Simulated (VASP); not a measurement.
Runs of VASP 6.6.1 on GaS. It takes space group P6_3/mmc (No. 194, hexagonal). The conventional cell has a = 3.585 Å, b = 3.585 Å, c = 15.500 Å, α = 90.00°, β = 90.00°, γ = 120.00°. Ga (site symmetry 3m) has 3 S at 2.34 Å and 1 Ga at 2.48 Å as nearest neighbours. S (site symmetry 3m) has 3 Ga at 2.34 Å as nearest neighbours. 

| task | level | potentials or basis | cell | k mesh | cutoff (eV) | smearing | atoms held fixed (from 0) | k mesh for the DOS | occupations for the DOS | gap on the mesh (eV) | pressure (GPa) | largest force (eV/Å) |
| --- | --- | --- | --- | --- | --- | --- | --- | --- | --- | --- | --- | --- |
| electron localisation function | rSCAN+D4 | VASP PAW PBE potentials, release 64 (Ga_d, S) | as given | 9 × 9 × 2 | 520 | gaussian 0.01 eV | - | - | - | 1.88 | -1.6 | 0.25 |
| optical spectrum | PBEsol+rVV10 | VASP PAW PBE potentials, release 64 (Ga_d_GW, S_GW) | as given | 9 × 9 × 2 | 550 | gaussian 0.01 eV | - | - | - | 1.45 | (d) | 0.23 |
| electron localisation function | TPSS+D3(BJ) | VASP PAW PBE potentials, release 64 (Ga_d, S) | as given | 9 × 9 × 2 | 520 | gaussian 0.01 eV | - | - | - | 1.64 | (b) | (a) |
| single point | LDA | VASP PAW LDA potentials, release 64 (Ga_d_GW, S_GW) | as given | 9 × 9 × 2 | 550 | gaussian 0.05 eV | - | - | - | 1.42 | (c) | 0.23 |
| relaxation of the atoms | LDA | VASP PAW LDA potentials, release 64 (Ga_d, S) | atoms relaxed from: atoms moved at random, drawn with an rms of 0.02 Å | 7 × 7 × 2 | 520 | gaussian 0.01 eV | [0] | - | - | 1.46 | -1.6 | - |
| relaxation of cell and atoms | PBE+TS | VASP PAW PBE potentials, release 64 (Ga_d_GW, S_GW) | relaxed from: volume scaled by 0.88 | 9 × 9 × 2 | 680 | fermi-dirac 0.1 eV | - | - | - | 1.53 | 0.0 | 0.01 |
| core levels | PBE+ULG | VASP PAW PBE potentials, release 64 (Ga_d, S) | volume scaled by 1.04 | 9 × 9 × 2 | 520 | fermi-dirac 0.02 eV | - | - | - | 1.45 | -2.5 | 0.26 |

Alike in all rows: no spin polarisation.

Estimate the missing entries.

(a) 0.31; (b) -2.0; (c) -3.3; (d) -1.8.

Caveats: an odd mesh through Γ misses points on the zone boundary, where band edges often lie; the PAW data sets were made with another functional, which shifts forces and pressure a little (some runs); spectra need much finer meshes, so this one isn't converged (some runs); independent-particle spectra lack excitons (some runs).

A k mesh can miss the band edges, and the runs leave out spin-orbit coupling on Ga.

Run times: 7 timed runs behind this (inputs of 8 atoms) took 2.1 to 36 min of wall time each (median 15 min), on one MPI rank of Intel Xeon Platinum 8559C (Emerald Rapids). Of these: LDA single point, 2.8 min; LDA relaxation, 28 min. This isn't a like-for-like benchmark. The hosts were shared, so the times are rough.
